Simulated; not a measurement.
# NiI2 (R-3m): equation of state

An exercise on one series of results from a longer session: the logs are not shown, and one member is left open.

The COD entry's cell or inner coordinates are ideal or old and differ from later refinements, so a difference from it is no clean test against experiment.

Program: an electronic-structure code. Level of theory: DFT PBE, scalar-relativistic, plane waves, PAW. These are calculated values, not measurements.

The runs add the D3(BJ) dispersion term to the functional named.

## The system as given

It takes space group R-3m (No. 166, trigonal). Conventional cell: a = 3.903 Å, b = 3.903 Å, c = 18.813 Å, α = 90.00°, β = 90.00°, γ = 120.00°. Ni (site symmetry -3m) has 6 I at 2.71 Å as nearest neighbours. I (site symmetry 3m) is surrounded by 3 Ni at 2.71 Å.

Coordinates:

```
Ni I
1.0
     1.95128   -1.12657   12.54226
     0.00000    2.25314   12.54226
    -1.95128   -1.12657   12.54226
Ni I
2 4
Direct
  0.00000 0.00000 0.00000
  0.50000 0.50000 0.50000
  0.12674 0.12674 0.12674
  0.37326 0.37326 0.37326
  0.62674 0.62674 0.62674
  0.87326 0.87326 0.87326
```

An earlier run at PBE left this cell at 27.571 Å³/atom and 0.00 GPa (10×10×10 mesh). The large moments point both ways and cancel.

Volume factors to run: 0.980, 1.020, 0.960, 1.040.

Set-up of the first run:

The input, input.yaml:

```yaml
crystal:
  lattice:
    - [1.9381813926, -1.1190095488, 12.4580803577]
    - [0.0, 2.2380190975, 12.4580803577]
    - [-1.9381813926, -1.1190095488, 12.4580803577]
  atoms:
    - { symbol: Ni, position: [0.0, 0.0, 0.0], spin: 1.32 }
    - { symbol: I, position: [0.1267357336, 0.1267357336, 0.1267357336] }
    - { symbol: I, position: [0.373264254, 0.373264254, 0.373264254] }
    - { symbol: Ni, position: [0.5, 0.5, 0.5], spin: -1.32 }
    - { symbol: I, position: [0.626735746, 0.626735746, 0.626735746] }
    - { symbol: I, position: [0.8732642664, 0.8732642664, 0.8732642664] }
basis:
  ecutwfc: 420
  ecutrho_ratio: 4
kpoints:
  mp_grid: { grid: [10, 10, 10] }
hamiltonian:
  xc: pbe
  dispersion: d3bj
scf:
  occupations: { method: gaussian, width: 0.05 }
output:
  forces: true
  stress: true
  eigenvalues: true
  populations: true
magnetization:
  spin_polarized: true
relax:
  f_tol: 0.01
  max_steps: 40
  cell: { stress_tol: 0.1, fix: [volume] }
```

Run with:

```console
> dft run input.yaml --threads 4 --pin off --max-ram 10240MiB --backend cpu --events-out ev --progress --plain --runs-dir out
```

Among the steps run: Volume × 0.980; At 1.020 of the relaxed volume; Volume × 0.960; Scaling the volume by 1.040.

One table of the session follows, with a row left open; its other results are not shown here.

It belongs to the step «The fit». 

| volume (Å³/atom) | energy (meV/atom) | pressure (GPa) | gap (eV) | moment of atom 1 (μB) |
| --- | --- | --- | --- | --- |
| 26.468 | 3.68 | 1.17 | 0.24 | 1.17 |
| 27.020 | 0.86 | 0.54 | 0.27 | 1.19 |
| 27.571 | 0.00 | 0.00 | 0.31 | 1.20 |
| 28.122 | ? | ? | ? | ? |
| 28.674 | 2.80 | -0.76 | 0.36 | 1.23 |

Q: Estimate the row for volume (Å³/atom) = 28.122 from the others.

Worked estimate for «energy (meV/atom)». A straight line through the neighbours (27.571, 0.00) and (28.674, 2.80) gives 0.00 + (2.80 − 0.00) × (28.122 − 27.571) / (28.674 − 27.571) = 1.40; a parabola fitted to 3 rows on both sides gives 0.64.

The run gave: energy (meV/atom): 0.78; pressure (GPa): -0.49; gap (eV): 0.34; moment of atom 1 (μB): 1.21. In «energy (meV/atom)» the line misses by +0.62 and the parabola by -0.14.

Caveats from the session: Warnings in the runs' records: anti translation declined, stability check not made.

Cost: 5 of the runs behind this (inputs of 6 atoms) needed 2.1 to 3.1 min of wall time each (median 2.3 min), on 4 threads of Intel Xeon Platinum 8488C (Sapphire Rapids). The hosts were shared, and the program was a development build.
